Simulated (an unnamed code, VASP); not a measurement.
Zr5O8 in VASP and in the unnamed code

```
CELL_PARAMETERS angstrom
3.59877 0.00000 0.00000
0.00000 3.59877 0.00000
0.00000 0.00000 25.17887
ATOMIC_POSITIONS crystal
Zr 0.50000 0.50000 0.30267
Zr 0.00000 0.00000 0.39919
Zr 0.50000 0.50000 0.50000
Zr 0.00000 0.00000 0.60081
Zr 0.50000 0.50000 0.69733
O 0.00000 0.50000 0.34831
O 0.50000 0.00000 0.34831
O 0.50000 0.00000 0.44948
O 0.00000 0.50000 0.44948
O 0.00000 0.50000 0.55052
O 0.50000 0.00000 0.55052
O 0.50000 0.00000 0.65169
O 0.00000 0.50000 0.65169
```

Alike in both runs: functional r2SCAN; k mesh 7 × 7 × 1; occupations gaussian, width 0.05 eV; no spin polarisation.

The unnamed code relaxed the structure, and its values are those at the end. VASP's run is a single point on that final structure, the one shown.

|  | VASP | unnamed code |
| --- | --- | --- |
| version | VASP 6.6.1 | unnamed code |
| potentials or method | VASP PAW PBE potentials, release 64 (Zr_sv, O) | scalar-relativistic, plane waves, PAW |
| plane-wave cutoff (eV) | 520 | 500 |
| valence electrons in the cell | 108 | 108 |

|  | VASP | unnamed code | unnamed code less VASP |
| --- | --- | --- | --- |
| gap on the k mesh at the Fermi level (eV) | 0.26 | 0.27 | +0.006 |
| least direct gap on the mesh (eV) | 0.49 | 0.50 | +0.004 |
| rms of the force components (eV/Å) | 0.012 | 0.003 | -0.0097 |

The unnamed code warned: «vacuum_density_over_bound».

Caveats: the PAW data sets were made with another functional, which shifts forces and pressure a little (VASP).
